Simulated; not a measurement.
Starting structure of a cell relaxation (symmetry kept):

```
Ag Bi Se
1.0
     2.10558    1.21566    6.58642
    -2.10558    1.21566    6.58642
     0.00000   -2.43131    6.58642
Ag Bi Se
1 1 2
Direct
  0.00000 0.00000 0.00000
  0.50000 0.50000 0.50000
  0.74548 0.74548 0.74548
  0.25452 0.25452 0.25452
```

The calculation used DFT PBE, scalar-relativistic, plane waves, PAW.

Cutoff 420 eV; k points 12×12×12 on the computed 4-atom cell (Γ-centred); Gaussian smearing, width 0.01 eV; no spin polarisation.

**Question.** What does it relax to?

**Answer.** The volume drops by 0.03 Å³/atom to 25.26 Å³/atom, and the energy falls by 0.1 meV/atom. Final structure:
```cif
data_structure
_symmetry_space_group_name_H-M 'R-3m:H'
_symmetry_Int_Tables_number 166
_cell_length_a 4.1976
_cell_length_b 4.1976
_cell_length_c 19.8619
_cell_angle_alpha 90.000
_cell_angle_beta 90.000
_cell_angle_gamma 120.000
_cell_volume 303.07
loop_
_atom_site_label
_atom_site_type_symbol
_atom_site_symmetry_multiplicity
_atom_site_Wyckoff_symbol
_atom_site_fract_x
_atom_site_fract_y
_atom_site_fract_z
_atom_site_occupancy
Ag1 Ag 3 a 0.00000 0.00000 0.00000 1
Bi1 Bi 3 b 0.66667 0.33333 0.83333 1
Se1 Se 6 c 0.00000 0.00000 0.74558 1
```

Spin–orbit coupling is left out, which can shift energies with elements as heavy as these.

Cost: a run of the PBE cell relaxation behind this (4 atoms in its input) took 47 s (wall time) on 2 threads of Intel Xeon 6975P-C (Granite Rapids). Launch command: `dft run input.yaml --threads 2 --pin off --max-ram 5120MiB --backend cpu --events-out ev --progress --plain --runs-dir out`. The host was shared, and the program was a development build.
